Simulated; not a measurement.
The system is TiNi.

```
CELL_PARAMETERS angstrom
2.98807 0.00000 0.00000
0.00000 2.98807 0.00000
0.00000 0.00000 2.98807
ATOMIC_POSITIONS crystal
Ni 0.00000 0.00000 0.00000
Ti 0.50000 0.50000 0.50000
```

The cell comes from a database or a generator and needn't be the stable form of this composition.

```yaml
Program: an electronic-structure code
Task: relaxation of cell and atoms
Functional: LDA
Potentials_or_basis: all-electron LAPW, scalar-relativistic
Basis_error_allowed: 0.001 eV/atom
k_mesh: 7 × 7 × 7
Occupations: fermi-dirac, width 0.05 eV
Spin: collinear spin, ferromagnetic start
Starting_moments: "[1.0, 1.0] μB"
```

At the start: volume 13.34 Å³/atom.

Problem. Where does the relaxation end?

Solution. Over 4 steps the energy falls by 19.8 meV/atom and the volume is 12.66 Å³/atom (-5.1 %); space group Pm-3m (No. 221, to 0.05 Å); moment 0.00 μB per cell.

Step by step:
| step | energy change (eV) | largest force (eV/Å) | volume (Å³) |
| --- | --- | --- | --- |
| 1 | 0.0000 | 0.0000 | 26.68 |
| 2 | -0.0395 | 0.0000 | 25.31 |
| 3 | -0.0396 | 0.0000 | 25.33 |
| 4 | -0.0396 | 0.0000 | 25.33 |

Final structure:
```
Ni Ti
1.0
     2.93665    0.00000    0.00000
     0.00000    2.93665    0.00000
     0.00000    0.00000    2.93665
Ni Ti
1 1
Direct
  0.00000 0.00000 0.00000
  0.50000 0.50000 0.50000
```

Caveat: the k mesh is thin for a metal, which can move the energy by tens of meV per atom; the starting moments weren't kept.

Run time: the LDA cell relaxation behind this (2 atoms in its input) took 21 s (wall time) on 2 threads of Arm Neoverse V1, with a peak memory of 0.37 GiB. The command was `dft run input.yaml --threads 2 --pin off --max-ram 6144MiB --backend cpu --events-out ev --progress --plain --runs-dir out`. The host was shared, and the program was a development build.
